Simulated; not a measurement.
The calculation used an electronic-structure code, DFT PBE, scalar-relativistic, plane waves, PAW. Settings: cutoff 420 eV, Γ-centred meshes spaced at most about 0.3 Å⁻¹, and about 0.25 Å⁻¹ or finer for metals (2π included), Gaussian smearing. No spin polarisation.

Each guess is relaxed in cell and atoms at zero pressure, on a coarse mesh first where it starts far from rest and then on a converged one. The steps can't lower the symmetry of the start, but it can rise. Energies are static (0 K, no zero-point motion).

This guess for LaRu2 isn't its lowest structure:

Space group Fm-3m (No. 225). a = 6.258 Å, b = 6.258 Å, c = 6.258 Å, α = 90.00°, β = 90.00°, γ = 90.00°
| atom | site | symmetry | x | y | z |
| --- | --- | --- | --- | --- | --- |
| La | 4a | m-3m | 0.0000 | 0.0000 | 0.0000 |
| Ru | 8c | -43m | 0.2500 | 0.2500 | 0.7500 |

Question: What does it relax into?

Answer: Fm-3m at 20.4 Å³/atom → Fm-3m (fluorite type) at 20.8 Å³/atom. Conventional cell: a = 6.295 Å. La is surrounded by 8 Ru at 2.73 Å and 12 La at 4.45 Å; Ru has 4 La at 2.73 Å and 6 Ru at 3.15 Å.

```cif
data_structure
_symmetry_space_group_name_H-M 'Fm-3m'
_symmetry_Int_Tables_number 225
_cell_length_a 6.2953
_cell_length_b 6.2953
_cell_length_c 6.2953
_cell_angle_alpha 90.000
_cell_angle_beta 90.000
_cell_angle_gamma 90.000
_cell_volume 249.48
loop_
_atom_site_label
_atom_site_type_symbol
_atom_site_symmetry_multiplicity
_atom_site_Wyckoff_symbol
_atom_site_fract_x
_atom_site_fract_y
_atom_site_fract_z
_atom_site_occupancy
La1 La 4 a 0.00000 0.00000 0.00000 1
Ru1 Ru 8 c 0.25000 0.25000 0.75000 1
```

Question: Compare it with the lowest LaRu2 structure at this level.

Answer: It lies 1.09 eV/atom above the lowest of the 4 forms computed, a structure that the Crystallography Open Database (COD) lists, of the cubic Laves (C15) type. Space group Fd-3m (No. 227), cubic, a = 7.711 Å. La has 12 Ru at 3.20 Å and 4 La at 3.34 Å; Ru is surrounded by 6 Ru at 2.73 Å and 6 La at 3.20 Å. That form has 19.1 Å³/atom and no gap on its mesh, nor has the guess's end. Counting all near atoms (those within 1.25 times the shortest distance at each site; a plus sign parts nearer from farther groups), the guess's end has La 8, Ru 4+6 and the lowest form has La 16, Ru 6+6.

Some structure types and database cells were kept out of the candidates from the start, so a known form may be missing.
